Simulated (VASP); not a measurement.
Here is a VASP 6.6.1 calculation.

Contents of POSCAR:

```
RbH
1.0
    0.0000000000      3.0185000000      3.0185000000
    3.0185000000      0.0000000000      3.0185000000
    3.0185000000      3.0185000000      0.0000000000
Rb H
1 1
Direct
    0.0000000000      0.0000000000      0.0000000000
    0.5000000000      0.5000000000      0.5000000000
```

INCAR.step1

```
SYSTEM = RbH
  PREC = Accurate
  ENCUT = 450
  EDIFF = 1E-8
  ISMEAR = 0
  SIGMA = 0.01
  LREAL = .False.
  LASPH = .True.
  NELM = 60
  ALGO = Fast
  LWAVE = .True.
  LCHARG = .False.
```

File INCAR.step2:

```
SYSTEM = RbH
  PREC = Accurate
  ENCUT = 450
  EDIFF = 1E-8
  ISMEAR = 0
  SIGMA = 0.01
  LREAL = .False.
  LASPH = .True.
  NELM = 1
  ALGO = Exact
  LWAVE = .True.
  LCHARG = .False.
  NBANDS = 190
  LOPTICS = .True.
  ISTART = 1
```

File INCAR.step3:

```
SYSTEM = RbH
  PREC = Accurate
  ENCUT = 450
  EDIFF = 1E-8
  ISMEAR = 0
  SIGMA = 0.01
  LREAL = .False.
  LASPH = .True.
  ALGO = EVGW0
  LWAVE = .True.
  LCHARG = .False.
  NELMGW = 1
  NBANDS = 190
  ENCUTGW = 100
  NOMEGA = 48
  PRECFOCK = Fast
  ISTART = 1
  NBANDSGW = 13
```

The input INCAR.step4:

```
SYSTEM = RbH
  PREC = Accurate
  ENCUT = 450
  EDIFF = 1E-8
  ISMEAR = 0
  SIGMA = 0.01
  LREAL = .False.
  LASPH = .True.
  ALGO = BSE
  LWAVE = .False.
  LCHARG = .False.
  NBANDS = 190
  ENCUTGW = 100
  NBANDSO = 4
  NBANDSV = 4
  ANTIRES = 0
  OMEGAMAX = 20
  PRECFOCK = Fast
  ISTART = 1
  NBSEEIG = 10
```

The input KPOINTS:

```
regular mesh
0
Gamma
  5 5 5
  0 0 0
```

Potentials or basis: VASP PAW LDA potentials, release 64 (Rb_sv_GW, H_GW).

Command:

```console
$ cat potpaw_LDA.64/Rb_sv_GW/POTCAR potpaw_LDA.64/H_GW/POTCAR > POTCAR
$ cp INCAR.step1 INCAR
$ mpirun -np 1 vasp_std > vasp.out
$ cp INCAR.step2 INCAR
$ mpirun -np 1 vasp_std > vasp.out
$ cp INCAR.step3 INCAR
$ mpirun -np 1 vasp_std > vasp.out
$ cp INCAR.step4 INCAR
$ mpirun -np 1 vasp_std > vasp.out
```

Problem. What does it give for the quasiparticle gap?

Solution. 5.39 eV.

Problem. Predict the least direct quasiparticle gap.

Solution. 5.44 eV.

Problem. Estimate the band gap on the k mesh, mean-field level.

Solution. 3.09 eV, indirect (least direct gap 3.19 eV).

Dielectric function (mean over the directions given):
| energy (eV) | real part | imaginary part |
| --- | --- | --- |
| 0.32 | 2.58 | 0.00 |
| 0.80 | 2.61 | 0.01 |
| 1.28 | 2.68 | 0.02 |
| 1.76 | 2.78 | 0.03 |
| 2.32 | 2.99 | 0.05 |
| 2.80 | 3.29 | 0.08 |
| 3.28 | 3.86 | 0.17 |
| 3.76 | 5.25 | 0.53 |
| 4.32 | 4.36 | 16.19 |
| 4.80 | 0.55 | 3.08 |
| 5.29 | 1.22 | 0.73 |
| 5.85 | -1.87 | 2.28 |
| 6.33 | -0.02 | 0.80 |
| 6.81 | 0.85 | 1.35 |
| 7.29 | 1.27 | 0.98 |
| 7.85 | 2.23 | 1.33 |
| 8.33 | 0.23 | 1.76 |
| 8.81 | -0.08 | 0.29 |
| 9.37 | 0.37 | 0.53 |
| 9.85 | 0.41 | 0.34 |
| 10.33 | 0.45 | 0.17 |
| 10.81 | 0.39 | 0.23 |
| 11.37 | 0.65 | 0.08 |
| 11.85 | 0.83 | 0.03 |
| 12.33 | 0.96 | 0.03 |
| 12.89 | 1.11 | 0.03 |
| 13.37 | 1.26 | 0.04 |
| 13.85 | 1.51 | 0.07 |
| 14.33 | 2.10 | 0.26 |
| 14.89 | 0.00 | 1.05 |
| 15.38 | 0.73 | 1.21 |
| 15.86 | 0.95 | 0.56 |
| 16.42 | 0.53 | 1.43 |
| 16.90 | 0.42 | 0.35 |
| 17.38 | 0.69 | 0.66 |
| 17.86 | 0.10 | 0.34 |
| 18.42 | 0.58 | 0.12 |
| 18.90 | 0.27 | 0.74 |
| 19.38 | 0.16 | 0.13 |
| 19.94 | 0.44 | 0.03 |

Caveat: bands, screening cutoff and mesh are small and nothing is extrapolated, so the quasiparticle values aren't converged; spectra need much finer meshes, so this one isn't converged; an odd mesh through Γ misses points on the zone boundary, where band edges often lie.

The VASP run behind this (2 atoms in its input) took 5.1 min (wall time) on one MPI rank of Intel Xeon 6975P-C (Granite Rapids). The host was shared with other jobs, which can slow a run.
